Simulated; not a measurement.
Crystal: CrPdO2.

```xyz
4
Lattice="1.4721 0.8499 6.0194 -1.4721 0.8499 6.0194 0.0000 -1.6998 6.0194" Properties=species:S:1:pos:R:3 pbc="T T T"
Pd    0.0000    0.0000    0.0000
Cr    0.0000    0.0000    9.0291
O     0.0000    0.0000    2.0103
O     0.0000    0.0000   16.0478
```

The cell is a database's computed one.

```yaml
Program: an electronic-structure code
Task: relaxation of cell and atoms
Functional: LDA
Potentials_or_basis: built-in PAW
Cutoff: "420 eV (not typed: the program's choice for these potentials)"
k_mesh: 10 × 10 × 10
Occupations: fermi-dirac, width 0.05 eV
Spin: collinear spin, ferromagnetic start
Starting_moments: "[0.0, 3.0, 0.0, 0.0] μB"
```

At the start: volume 11.30 Å³/atom.

Task: Where does the relaxation end?

Result: It ends after 9 steps and the volume is 10.64 Å³/atom (-5.8 %); space group R-3m (No. 166, to 0.05 Å); moment 2.67 μB per cell.

Step by step:
| step | energy change (eV) | largest force (eV/Å) | volume (Å³) |
| --- | --- | --- | --- |
| 1 | 0.0000 | 0.3271 | 45.18 |
| 2 | -0.0965 | 0.2683 | 43.30 |
| 3 | -0.1101 | 0.0606 | 42.56 |
| 4 | -0.1099 | 0.0200 | 42.63 |
| 5 | -0.1099 | 0.0002 | 42.65 |
| 6 | -0.0998 | 0.0005 | 42.65 |
| 7 | -0.1004 | 0.0019 | 42.56 |
| 8 | -0.1004 | 0.0000 | 42.57 |
| 9 | -0.1000 | 0.0001 | 42.57 |

Final structure:
```yaml
crystal:
  lattice:
    - [1.43859, 0.83057, 5.93734]
    - [-1.43859, 0.83057, 5.93734]
    - [0.00000, -1.66114, 5.93734]
  atoms:
    - { symbol: Pd, position: [0.00000, 0.00000, 0.00000] }
    - { symbol: Cr, position: [0.50000, 0.50000, 0.50000] }
    - { symbol: O, position: [0.11136, 0.11136, 0.11136] }
    - { symbol: O, position: [0.88864, 0.88864, 0.88864] }
```

Caveat: the plane-wave basis is chosen anew once the cell has moved, so the energies of steps on either side of that aren't comparable; the pressure holds a Pulay correction of +0.9 GPa for the finite cutoff; a cell with one magnetic atom can't hold antiferromagnetic order, which such compounds often take; the PAW data sets come from PBE, with cores solved anew for the run's functional, which leaves a small shift of forces and pressure.

Time and hardware: the LDA cell relaxation behind this (4 atoms in its input) took 43 s (wall time) on 2 threads of Intel Xeon Platinum 8488C (Sapphire Rapids), with a peak memory of 0.58 GiB. Command: `dft run input.yaml --threads 2 --pin off --max-ram 5632MiB --backend cpu --events-out ev --progress --plain --runs-dir out`. The host was shared, so the time is rough. The program was a development build.
